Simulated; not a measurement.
## B2Ru at several levels of theory

One geometry, relaxed with PBE, and single points on it; plane waves with PAW potentials, scalar-relativistic unless the row names spin-orbit coupling. No spin polarisation. Meshes are on the primitive cell of 6 atoms. Gaps are the least over mesh and band path; pressure is positive in compression. Smearing is Gaussian, 0.10 eV.

```
B Ru
1.0
     2.87699    0.00000    0.00000
     0.00000    4.65210    0.00000
     0.00000    0.00000    4.05118
B Ru
4 2
Direct
  0.00000 0.80422 0.36365
  0.00000 0.19578 0.36365
  0.50000 0.30422 0.63635
  0.50000 0.69578 0.63635
  0.00000 0.00000 0.84811
  0.50000 0.50000 0.15189
```

```csv
level,cutoff (eV),k mesh,gap (eV),pressure (GPa),rough cost with bands (core-min)
PBE,420,12×8×10,0,0.0,1.7
r2SCAN,500,12×8×10,0,-2.8,2.9
PBE with spin-orbit coupling,420,12×8×10,0,0.0,4
PBEsol,420,12×8×10,0,-6.5,1.7
```

Hardware for the timed runs behind this: 2 threads of Arm Neoverse V2. The hosts were shared, and the program was a development build.
